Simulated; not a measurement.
A SiNi$_{3}$Mo$_{2}$ cell: a crystal with Mo and Ni atoms exchanged, relaxed.

```xyz
24
Lattice="2.4055 3.9860 0.0158 -0.0659 0.0669 7.0720 7.9027 -4.3822 -0.0987" Properties=species:S:1:pos:R:3 pbc="T T T"
Si    2.9754    3.2923    0.2258
Si    4.8307   -0.0969    6.9634
Si    9.7484   -0.1989    3.3339
Si    5.4415   -0.2854    3.4657
Mo    7.6321   -3.0851    5.6699
Ni    5.4383    1.2927    5.2707
Mo    8.8133   -1.0778    5.6678
Ni    3.7474   -0.4319    4.9049
Ni    6.2961   -0.9644    5.3683
Mo    3.7055    2.9815    4.9070
Ni    3.5003    3.1930    2.3350
Ni    5.1735   -1.6461    1.6935
Mo    1.1603    1.7084    1.3345
Ni    6.4285    0.3913    1.6212
Mo    3.5573    0.5757    2.0289
Ni    9.0468    0.0844    1.2019
Ni    2.6361    1.0977    6.4643
Ni    7.5021    1.1553    6.5490
Ni    7.1533   -1.4808    0.4950
Mo    5.2605    2.3820    0.4312
Ni    7.5363   -1.5534    3.1652
Ni    5.5096    2.1623    3.0315
Mo    1.8415    1.4143    3.8736
Mo    7.6243    1.0788    3.9855
```

Computed with DFT PBEsol, scalar-relativistic, plane waves, PAW.

Cutoff 420 eV; k points 7×5×4 on the computed 24-atom cell (Γ-centred); Gaussian smearing, width 0.10 eV; no spin polarisation.

**Question.** Describe its local order.

**Answer.** Counting as bonded all pairs within 1.2 times the summed covalent radii:

```
atom → neighbour mean count mean length (Å) spread (Å)
         Mo → Mo        4.50             2.80        0.21
         Mo → Ni        7.25             2.74        0.17
         Mo → Si        2.38             2.64        0.13
         Ni → Mo        4.83             2.74        0.17
         Ni → Ni        5.50             2.54        0.17
         Ni → Si        1.83             2.39        0.17
         Si → Mo        4.75             2.64        0.13
         Si → Ni        5.50             2.39        0.17
```

Angles between all pairs of such bonds at an atom (mean ± spread): 96 ± 34° at Mo, 97 ± 34° at Ni, 98 ± 33° at Si.

**Question.** Does it have a gap?

**Answer.** It has no gap on the mesh. Levels at Γ next to the Fermi level (eV from it): -0.52, -0.49, -0.45, -0.34, -0.19, -0.03, 0.00, 0.04, 0.26, 0.29, 0.37, 0.46. It lies 0.16 eV/atom below the elements' standard states (static lattices, no corrections for gases).

The final mesh leaves forces up to 0.17 eV/Å and stresses up to 0.6 GPa: the relaxation ran on a coarser mesh, so the cell's shape, its bonds and its energy belong partly to that mesh.

Spin polarisation was left out, and a magnetic state may lie lower.

Cost: 2 runs of about 46 core-minutes in all (earlier runs that led there not counted), on AMD EPYC 7R43 (Zen 3) (shared hosts).